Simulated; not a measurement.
## Does relaxation matter for the field gradients of LuPO4?

Start: a structure deposited in the COD (listed for 773 K), atoms as given.

```cif
data_LuPO4
_symmetry_space_group_name_H-M 'I4_1/amd:1'
_symmetry_Int_Tables_number 141
_cell_length_a 6.8090
_cell_length_b 6.8090
_cell_length_c 5.9768
_cell_angle_alpha 90.000
_cell_angle_beta 90.000
_cell_angle_gamma 90.000
loop_
_atom_site_label
_atom_site_type_symbol
_atom_site_symmetry_multiplicity
_atom_site_Wyckoff_symbol
_atom_site_fract_x
_atom_site_fract_y
_atom_site_fract_z
Lu Lu 4 a 0.0000 0.5000 0.2500
P P 4 b 0.0000 0.0000 0.5000
O O 16 h 0.0000 0.1785 0.3443
```

One atom of each set is listed; the run and its k-mesh use a cell of 12 atoms with edges of 5.67, 5.67, 5.67 Å.

The numbers come from a DFT calculation (PBE, plane waves and PAW, scalar-relativistic, 420 eV cutoff, Γ-centred 5×5×5 k-points, Fermi–Dirac smearing 0.02 eV).

The largest force at the start is 1.1 eV/Å. Relaxing the ions at fixed cell moves them by 0.043 Å at most (atom 12, O) and 0.035 Å rms. End positions:

Lu (0.0000, 0.5000, 0.2500)
P (0.0000, 0.0000, 0.5000)
O (0.0000, 0.1773, 0.3372)

```
site  moved (Å)                  first shell before                   first shell after  V_zz before (10²¹ V/m²)  η before
  Lu      0.000                  8 O at 2.26–2.39 Å                  8 O at 2.26–2.35 Å                    -0.24      0.00
   P      0.000                       4 O at 1.53 Å                       4 O at 1.55 Å                    -0.12      0.00
   O      0.043  1 P at 1.53 Å, 2 Lu at 2.26–2.39 Å  1 P at 1.55 Å, 2 Lu at 2.26–2.35 Å                     8.76      0.32
```

Question: How do the gradients change?

Answer: 

```
site  V_zz after  η after  change of V_zz
  Lu       -3.33     0.00           -3.09
   P       -0.62     0.00           -0.50
   O        9.29     0.21           +0.53
```

The largest change of V_zz is on Lu, from -0.24 to -3.33. In per cent, |V_zz| changes by +6 on O (all sites that start above 0.5).

Without spin–orbit coupling the gradients at and beside Lu can be off by some per cent, at some sites by more.
Before: At this cell the PBE pressure is 6 GPa, so with PBE the cell would grow if it were relaxed.

Run times: of two timed runs behind this (inputs of 12 atoms), the shorter took 20 s of wall time and the longer 71 s, on one thread of Arm Neoverse V1. Launch command: `dft run input.yaml --threads 1 --pin off --max-ram 2560MiB --backend cpu --events-out ev --progress --plain --runs-dir out`. The hosts were shared with other jobs. The program was a development build.
